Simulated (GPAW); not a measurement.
Crystal: Mg.

```
Mg
1.0
     3.20930    0.00000    0.00000
    -1.60465    2.77934    0.00000
     0.00000    0.00000    5.21030
Mg
2
Direct
  0.66667 0.33333 0.75000
  0.33333 0.66667 0.25000
```

```yaml
Program: GPAW 26.7.0
Task: relaxation of cell and atoms
Functional: revPBE
Dispersion: D3(BJ)
Potentials_or_basis: the program's PAW data sets (release 1.2.1) made for this functional
Cutoff: 800 eV
Basis: pw
k_mesh: 10 × 10 × 5
Occupations: fermi-dirac, width 0.05 eV
Spin: no spin polarisation
```

At the start: pressure -3.2 GPa; volume 23.24 Å³/atom.

Question: Where does the relaxation end?

Answer: Over 25 steps the energy falls by 24.2 meV/atom and the volume is 21.29 Å³/atom (-8.4 %); space group P6_3/mmc (No. 194, to 0.05 Å).

The path:
```csv
step,energy change (eV),largest force (eV/Å),pressure (GPa),volume (Å³)
1,0.0000,0.0000,-3.17,46.47
2,-0.0063,0.0000,-2.97,46.16
3,-0.0173,0.0000,-2.57,45.55
4,-0.0299,0.0000,-1.96,44.70
5,-0.0406,0.0000,-1.15,43.69
6,-0.0461,0.0000,-0.17,42.60
7,-0.0451,0.0000,0.88,41.59
8,-0.0452,0.0000,0.86,41.61
9,-0.0454,0.0000,0.82,41.65
10,-0.0457,0.0000,0.77,41.70
11,-0.0461,0.0000,0.70,41.77
12,-0.0465,0.0000,0.61,41.85
13,-0.0469,0.0000,0.52,41.94
14,-0.0473,0.0000,0.41,42.05
15,-0.0477,0.0000,0.29,42.17
16,-0.0481,0.0000,0.14,42.32
17,-0.0483,0.0000,-0.01,42.48
18,-0.0484,0.0000,-0.16,42.64
19,-0.0484,0.0000,-0.16,42.63
20,-0.0484,0.0000,-0.15,42.63
21,-0.0484,0.0000,-0.15,42.63
22,-0.0485,0.0000,-0.14,42.62
23,-0.0485,0.0000,-0.13,42.61
24,-0.0485,0.0000,-0.12,42.60
25,-0.0485,0.0000,-0.11,42.59
```

Final structure:
```
Mg
1.0
     3.09091    0.00000    0.00000
    -1.54545    2.67681    0.00000
     0.00000    0.00000    5.14742
Mg
2
Direct
  0.66667 0.33333 0.75000
  0.33333 0.66667 0.25000
```

Caveat: the real-space grid changes only in steps as the cell moves; pairwise dispersion overbinds metals, which lowers pressure and volume.

Cost: the revPBE+D3(BJ) cell relaxation behind this (2 atoms in its input) took 11 min on one thread of Arm Neoverse V1. The host was shared, so the time is rough.
